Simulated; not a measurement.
# Band edges of CsI (Fm-3m)

```
Cs I
1.0
     0.00000    3.73005    3.73005
     3.73005    0.00000    3.73005
     3.73005    3.73005    0.00000
Cs I
1 1
Direct
  0.00000 0.00000 0.00000
  0.50000 0.50000 0.50000
```

Conventional cell: a = 7.460 Å, b = 7.460 Å, c = 7.460 Å, α = 90.00°, β = 90.00°, γ = 90.00°. Cs (atom 1) has 6 I at 3.73 Å as nearest neighbours. I (atom 2) has 6 Cs at 3.73 Å as nearest neighbours.

Computed, not measured; unless marked otherwise by LDA, all-electron LAPW, with spin-orbit coupling. k mesh 6×6×6, fixed occupations, basis error target 1 meV/atom. The cell was relaxed by PAW under this functional, which moved its volume by -13 % from the database entry's. This phase needn't be the one found at ambient conditions.

Extrema are searched on a 8×8×8 mesh and refined by Newton steps; masses come from band slopes 0.005 Å⁻¹ away, 1/m* = (1/ħ²) d²E/dk², negative for holes (the finite step makes the lightest masses up to about 3 % heavy). k is in units of the reciprocal vectors.

Where are the band edges, and is the gap direct?

The valence maximum lies at Gamma (0.000, 0.000, 0.000) and the conduction minimum at Gamma (0.000, 0.000, 0.000), so the Kohn-Sham gap of 3.497 eV is direct. A further conduction extremum at X (0.000, -0.500, -0.500) lies 0.228 eV from the edge (3 equivalent points). A further valence extremum at X (0.000, -0.500, -0.500) lies 0.072 eV from the edge (3 equivalent points).

What are the electron masses at the edge?

The principal masses are 0.306, 0.306, 0.306 mₑ. One valley has a density-of-states mass (m₁m₂m₃)^(1/3) = 0.306; the direction-averaged conductivity mass 3/Σ(1/mᵢ) is 0.306 mₑ.

Several bands lie at or near the hole edge, or its surface isn't an ellipsoid. What are the masses by direction?

| direction | branch from the edge (spin pairs averaged) | its level at the point (eV from the edge) | m*/mₑ |
| --- | --- | --- | --- |
| 100 | 1 | 0.000 | -5.06 |
| 100 | 2 | 0.000 | -0.451 |
| 100 | 3 | -1.068 | -1.28 |
| 110 | 1 | 0.000 | -1.75 |
| 110 | 2 | 0.000 | -0.542 |
| 110 | 3 | -1.068 | -1.28 |
| 111 | 1 | 0.000 | -1.31 |
| 111 | 2 | 0.000 | -0.605 |
| 111 | 3 | -1.068 | -1.28 |
| 11-2 | 1 | 0.000 | -1.75 |
| 11-2 | 2 | 0.000 | -0.542 |
| 11-2 | 3 | -1.068 | -1.28 |

What electronic dielectric constant and refractive index follow from the same bands (independent particles)?

ε∞ = (3.54, 3.54, 3.54), so n ≈ √ε∞ = 1.88 (mean over directions) well under the gap and the normal reflectivity is ((n − 1)/(n + 1))² = 0.094. Local fields, left out here, lower ε∞ by several per cent.

What gap does PAW give in the same cell?

3.498 eV, 1 meV from the LAPW value.

What does spin-orbit coupling change?

The gap goes from 3.828 to 3.497 eV. The valence levels at the maximum lie at 0.000, 0.000, -1.068 eV (pairs).

Cells strained by ±0.5 % (all lengths, zz alone, equal engineering shears γ in yz, zx, xy; ions relaxed) give deformation potentials. How do the edge levels move, in eV per unit strain against the centre of the top valence set?

```csv
point,k,side,bands,level (eV),d/dlnV,d/dε_zz,d/dγ,split/ε_zz,split/γ
Gamma,0.00 0.00 0.00,valence,4,0.000,0.00,0.00,0.00*,1.79,1.19
Gamma,0.00 0.00 0.00,conduction,2,3.497,-2.20,-2.20,0.00*,–,–
X,0.00 -0.50 -0.50,valence,2,-0.072,-0.31,-0.82,0.00*,–,–
X,0.00 -0.50 -0.50,conduction,2,3.725,1.82,1.66,0.00*,–,–
X,-0.50 -0.50 0.00,valence,2,-0.072,-0.31,0.72,0.00*,–,–
X,-0.50 -0.50 0.00,conduction,2,3.725,1.82,2.12,0.00*,–,–
L,-0.50 0.00 0.00,valence,2,-0.533,1.31,1.31,-0.80,–,–
L,-0.50 0.00 0.00,conduction,2,5.467,-1.59,-1.59,0.16,–,–
L,-0.50 -0.50 -0.50,valence,2,-0.533,1.31,1.31,2.39,–,–
L,-0.50 -0.50 -0.50,conduction,2,5.467,-1.59,-1.59,-0.47,–,–
```

The quartet at Γ splits by 2|b|ε_zz and by 2√3|d|(γ/2), so |b| = 0.89 eV and |d| = 0.69 eV.

Sets with another level within 0.15 eV are left out, since it mixes in under strain; the reference set stays in any case. Entries marked * vanish by symmetry to first order; what they show is the residue of the finite step. These cells use a basis error target of 0.5 meV/atom.

Limits of these numbers: semilocal gaps are low, and what follows the gap (onsets, screening, light masses) shifts with it; the frozen-core PAW files of the compared runs were fitted under PBE, their cores solved anew for this functional.

Run times: 13 timed runs behind this (inputs of 2 atoms) took 10 s to 5.9 min of wall time each (median 98 s), on one thread of Arm Neoverse V2. Of these: LDA band structure with spin-orbit coupling, 5.9 min. Launch command: `dft run input.yaml --threads 1 --pin off --max-ram 3072MiB --backend cpu --events-out ev --progress --plain --runs-dir out`. The hosts were shared, and the program was a development build.
